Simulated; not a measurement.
Working through band-curvature effective masses by finite differences of HgTe, space group P3_121

Computed with the program's Python interface.

At the Python prompt:
```pycon
>>> import dft
>>> import numpy as np
>>> vectors = np.array([
...     [4.655438, 0.0, 0.0],
...     [-2.327719, 4.031727, 0.0],
...     [0.0, 0.0, 10.423189],
... ])
>>> system = (
...     dft.Lattice.of(vectors)
...     .atom('Hg', (0.316142, 0.316142, 0.0))
...     .atom('Hg', (0.0, 0.683858, 2 / 3))
...     .atom('Hg', (0.683858, 0.0, 1 / 3))
...     .atom('Te', (0.485571, 0.485571, 0.5))
...     .atom('Te', (0.0, 0.514429, 1 / 6))
...     .atom('Te', (0.514429, 0.0, 5 / 6))
... )
>>> base = (
...     system.calculation()
...     .functional('lda')
...     .pseudopotentials('paw')
...     .basis(510)
...     .kpoints(6, 6, 2)
...     .occupations('fixed')
... )
>>> # step 1: where the edges lie on the mesh
>>> done = base.band_table().run(threads=1)
>>> rep = done.report
>>> {key: value for key, value in rep.items() if isinstance(value, (int, float)) and 'ev' in key}
{'n_hpsi_unsolved_levels': 203, 'gap_by_band_count_ev': 0.5674707190332526, 'fermi_energy_ev': 8.751800839405622, 'harris_foulkes_ev': -61049.188309485464, 'free_energy_ev': -61049.18830948663, 'internal_energy_ev': -61049.18830948663, 'lagrangian_ev': -61049.18830948663, 'energy_sigma0_ev': -61049.18830948663, 'lagrangian_sigma0_ev': -61049.18830948663, 'entropy_ts_ev': 0.0, 'loop_fermi_energy_ev': 8.751800839405622, 'occupations_fermi_energy_ev': 8.751800839405622}
>>> type(done).__name__, type(rep).__name__
('RunOutcome', 'dict')
>>> rep['free_energy_ev']
-61049.18830948663
>>> levels = np.array(rep['eigenvalues_ev'])
>>> filled = round(rep['n_electrons'] / 2)
>>> edges = {'top filled band': (filled - 1, levels[:, filled - 1].argmax()), 'lowest empty band': (filled, levels[:, filled].argmin())}
>>> gap = levels[:, filled].min() - levels[:, filled - 1].max()
>>> print(f'gap on the mesh {gap:.3f} eV')
gap on the mesh 0.567 eV
>>> if gap <= 0.05:
...     print('no gap: band-edge masses have no meaning here')
...     edges = {}
...
>>> reciprocal = 2 * np.pi * np.linalg.inv(done.lattice.cell_ang).T
>>> step = 0.008  # 1/A
>>> # m/m_e = (hbar^2/m_e) / (d2E/dk2), with hbar^2/m_e = 7.61996 eV A^2
>>> # a slope that is not zero means that the extremum lies off this mesh point
>>> pairs = [(0, 1), (0, 2), (1, 2)]
>>> moves = [sign * axis for axis in np.eye(3) for sign in (-1, 1)]
>>> moves += [s1 * np.eye(3)[i] + s2 * np.eye(3)[j] for i, j in pairs for s1 in (1, -1) for s2 in (1, -1)]
>>> for name, (band, index) in edges.items():
...     together = int(np.sum(np.abs(levels[index] - levels[index, band]) < 2e-3))
...     print(name, 'at k =', np.round(rep['kpoints_frac'][index], 4), f'E = {levels[index, band]:.4f} eV, degeneracy {together}')
...     centre = np.array(rep['kpoints_frac'][index]) @ reciprocal
...     points = [centre] + [centre + step * move for move in moves]
...     table = base.band_structure(points, intervals=1, cartesian=True).run(threads=1).band_structure().channels[0].eigenvalues_ev
...     if together > 1:
...         level = np.flatnonzero(np.abs(levels[index] - levels[index, band]) < 2e-3)
...         along = (table[1, level] + table[2, level] - 2 * table[0, level]) / step ** 2
...         print('  degenerate level, no single mass tensor; masses of its branches along x:', np.round(7.61996 / along, 3), 'm_e')
...         continue
...     e = table[:, band]
...     hessian = np.diag((e[1:7:2] + e[2:7:2] - 2 * e[0]) / step ** 2)
...     for (i, j), (pp, pm, mp, mm) in zip(pairs, e[7:].reshape(3, 4)):
...         hessian[i, j] = hessian[j, i] = (pp - pm - mp + mm) / (4 * step ** 2)
...     curvatures, axes = np.linalg.eigh(hessian)
...     slope = (e[2:7:2] - e[1:7:2]) / (2 * step)
...     print('  slope (eV A):', np.round(slope, 3) + 0.0, '' if np.abs(slope).max() < 0.05 else '- no extremum here, so these are local curvatures and no band-edge masses')
...     for curvature, axis in zip(curvatures, axes.T):
...         print(f'  principal mass {7.61996 / curvature:8.3f} m_e along', np.round(axis, 2) + 0.0)
...
top filled band at k = [ 0.   0.  -0.5] E = 8.7518 eV, degeneracy 1
  slope (eV A): [0. 0. 0.]
  principal mass   -0.495 m_e along [ 0.71 -0.71  0.  ]
  principal mass   -0.495 m_e along [0.71 0.71 0.  ]
  principal mass   -1.411 m_e along [0. 0. 1.]
lowest empty band at k = [0. 0. 0.] E = 9.3193 eV, degeneracy 1
  slope (eV A): [0. 0. 0.]
  principal mass    2.276 m_e along [0. 1. 0.]
  principal mass    2.271 m_e along [1. 0. 0.]
  principal mass    0.295 m_e along [0. 0. 1.]
```

Total energies depend on the potentials; only differences at equal settings carry meaning. A total without «per atom» is that of the whole cell that was run. Spin-orbit coupling, left out here, can change this gap by several tenths of an eV, and inverted bands can meet off the mesh. The computed bands are complete only to about 5.0 eV above the Fermi level. Under fixed occupations the level called the Fermi level is the highest filled one on the SCF mesh; off the mesh a filled band can lie a little above it. The zero of the levels is a convention of the potentials, so an absolute Fermi energy is no work function. This cell is a computed structure, which may not be the phase found in nature. Levels are Kohn-Sham eigenvalues on this mesh, without spin-orbit coupling. The masses are finite-difference curvatures at extrema found on a coarse mesh, which needn't be the true band edges; a step that is long against the gap makes them too heavy. At a valence maximum the curvature is negative (the hole mass is its size); mixed signs mark a saddle. Spin-orbit coupling is left out, and light masses scale with the Kohn-Sham gap. The whole script took 78 s on 1 thread of Arm Neoverse V2, with other jobs on the host, peak memory 0.57 GiB.
